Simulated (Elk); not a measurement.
**NbP: band structure with PBE**

NbP:

```
Nb P
1.0
    -1.67492    1.67492    5.74011
     1.67492   -1.67492    5.74011
     1.67492    1.67492   -5.74011
Nb P
2 2
Direct
  0.24988 0.74988 0.50000
  0.49988 0.49988 0.00000
  0.83275 0.33275 0.50000
  0.08275 0.08275 0.00000
```

The cell is a database's computed one.

```json
{
  "Program": "Elk 11.2.3 (patched build)",
  "Task": "band structure",
  "Functional": "PBE",
  "Potentials or basis": "APW+lo",
  "rgkmax": "8",
  "k mesh": "11 × 11 × 11",
  "Occupations": "fermi-dirac, width 0.05 eV",
  "Spin": "no spin polarisation",
  "Band path": "G-X-Y-S-G-Z-S1-N-P-Y1-Z",
  "Local orbitals added to the species files": "[\"P d\"]",
  "tasks": "[0, 21]",
  "Muffin-tin radii": "P 2.06, Nb 2.44 bohr",
  "gmaxvr": "14",
  "lmaxapw": "10",
  "lmaxo": "10",
  "nrmtscf": "1.5",
  "nempty": "8",
  "epspot": "1e-06",
  "epsengy": "1e-05",
  "maxscl": "120",
  "tforce": "yes"
}
```

```yaml
Largest_force: 0.018 eV/Å
Band_gap_along_the_path: none (metal or under the smearing width)
Density_of_states_at_the_Fermi_level: 0.66 states/eV per cell
```

Forces in eV/Å, atoms in the order of the input:
```
Nb   0.000  0.000  0.018
Nb   0.000  0.000  0.018
P    0.000  0.000 -0.018
P    0.000  0.000 -0.018
```

Levels at the corners of the path, in eV from the Fermi level:
```tsv
point	band 16	band 17	band 18	band 19	band 20	band 21
Γ	-1.71	-1.36	-1.36	0.83	1.60	2.65
X	-2.85	-0.43	-0.43	2.95	2.95	3.05
Y	-2.83	-0.47	-0.47	2.74	2.74	3.12
S	-2.19	-1.46	-0.15	0.13	1.62	2.38
Γ	-1.71	-1.36	-1.36	0.83	1.60	2.65
Z	-2.66	-0.53	-0.53	1.19	1.19	2.30
S1	-2.19	-1.46	-0.15	0.13	1.62	2.38
N	-1.87	-1.51	-0.13	0.07	1.30	2.44
P	-2.89	-0.41	-0.41	2.96	2.96	3.03
Y1	-2.83	-0.47	-0.47	2.74	2.74	3.12
Z	-2.66	-0.53	-0.53	1.19	1.19	2.30
```

It took 3.7 min on 8 threads of Intel(R) Xeon(R) Processor @ 2.50GHz (Skylake/Cascade Lake), on a shared host, peak memory 0.57 GiB.

Caveat: forces at this basis size can be off by some per cent; some core charge leaks from the spheres.
